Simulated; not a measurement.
## Electric field gradients in LiScB4H16

The cell is a Materials Project structure (computed, not necessarily an observed phase).

```
Li Sc B H
1.0
     4.24119   -4.40742    0.00000
     4.24119    4.40742    0.00000
     0.00000    0.00000   11.64306
Li Sc B H
2 2 8 32
Direct
  0.00000 0.00000 0.44212
  0.00000 0.00000 0.94212
  0.50000 0.50000 0.23453
  0.50000 0.50000 0.73454
  0.74804 0.72114 0.86190
  0.25196 0.27886 0.86190
  0.27307 0.71830 0.63382
  0.72693 0.28169 0.63382
  0.28169 0.72693 0.13382
  0.71830 0.27307 0.13382
  0.27886 0.25196 0.36190
  0.72114 0.74804 0.36190
  0.75968 0.72498 0.75549
  0.24032 0.27502 0.75549
  0.22166 0.71052 0.73693
  0.77834 0.28947 0.73693
  0.28947 0.77834 0.23693
  0.71052 0.22166 0.23693
  0.27502 0.24032 0.25549
  0.72498 0.75968 0.25549
  0.64455 0.87331 0.89647
  0.35545 0.12669 0.89647
  0.47012 0.77826 0.63156
  0.52988 0.22174 0.63156
  0.22174 0.52988 0.13156
  0.77826 0.47012 0.13156
  0.12669 0.35545 0.39647
  0.87331 0.64455 0.39647
  0.93472 0.71087 0.89734
  0.06528 0.28913 0.89734
  0.16285 0.83766 0.57853
  0.83715 0.16234 0.57853
  0.16234 0.83715 0.07853
  0.83766 0.16285 0.07853
  0.28913 0.06528 0.39734
  0.71087 0.93472 0.39734
  0.65716 0.54827 0.89443
  0.34285 0.45173 0.89443
  0.26406 0.52657 0.59842
  0.73594 0.47343 0.59842
  0.47343 0.73594 0.09842
  0.52657 0.26406 0.09842
  0.45173 0.34285 0.39443
  0.54827 0.65716 0.39443
```

Atom numbers follow the list; atoms alike are taken as one site, whose name carries the number of the first.

The numbers come from a DFT calculation (r2SCAN, plane waves and PAW, scalar-relativistic, 500 eV cutoff, Γ-centred 5×5×3 k-points, Fermi–Dirac smearing 0.02 eV).

V_zz is the principal component of the electric field gradient with the largest magnitude, η = (V_xx − V_yy)/V_zz and C_Q = eQV_zz/h. Directions are in the Cartesian axes of the cell vectors above, for the atom listed; none is given where the gradient is under 0.02 or η is above 0.95.

(1) What field gradients does the calculation give at each kind of site?

Results:

(1) 

| site | first atom | first shell | V_zz (10²¹ V/m²) | η | direction of V_zz (x, y, z) |
| --- | --- | --- | --- | --- | --- |
| Li | 1 | 6 H at 1.87–2.34 Å | -0.21 | 0.09 | 0.96 -0.26 0.00 |
| Sc | 3 | 10 H at 2.08–2.17 Å | -1.51 | 0.53 | 0.81 0.58 0.00 |
| B5 | 5 | 4 H at 1.21–1.24 Å | -0.67 | 0.73 | -0.08 0.99 0.13 |
| B7 | 7 | 4 H at 1.20–1.25 Å, 1 Sc at 2.29 Å | -0.69 | 0.31 | 0.08 0.83 -0.55 |
| H13 | 13 | 1 B at 1.24 Å; also 1 Sc at 2.08 Å | 1.57 | 0.32 | 0.05 0.02 1.00 |
| H15 | 15 | 1 B at 1.24 Å | 1.55 | 0.23 | -0.19 0.12 0.98 |
| H21 | 21 | 1 B at 1.21 Å | 1.81 | 0.05 | 0.18 0.92 0.33 |
| H23 | 23 | 1 B at 1.25 Å; also 1 Sc at 2.10 Å | 1.49 | 0.29 | 0.85 -0.53 0.01 |
| H29 | 29 | 1 B at 1.22 Å; also 1 Li at 1.87 Å | 1.80 | 0.15 | 0.67 -0.66 0.35 |
| H31 | 31 | 1 B at 1.20 Å | 2.19 | 0.01 | 0.03 0.83 -0.55 |
| H37 | 37 | 1 B at 1.24 Å | 1.60 | 0.28 | 0.93 0.28 -0.22 |
| H39 | 39 | 1 B at 1.24 Å | 1.53 | 0.24 | 0.67 0.68 0.30 |

At H13, H15, H21, H23, H29 and H31 and others V_zz points along its bond to B (within 6°) in each case.

With these PAW files V_zz is typically within 2 to 3 % of all-electron values, but misses above 10 % occur on Li. The lattice is static: at room temperature BH₄ may turn and average the couplings of its hydrogen.

Time and hardware: the run behind this (44 atoms in its input) took 3.4 min of wall time on one thread of Arm Neoverse V1. Launch command: `dft run input.yaml --threads 1 --pin off --max-ram 2560MiB --backend cpu --events-out ev --progress --plain --runs-dir out`. The host was shared with other jobs. The program was a development build.
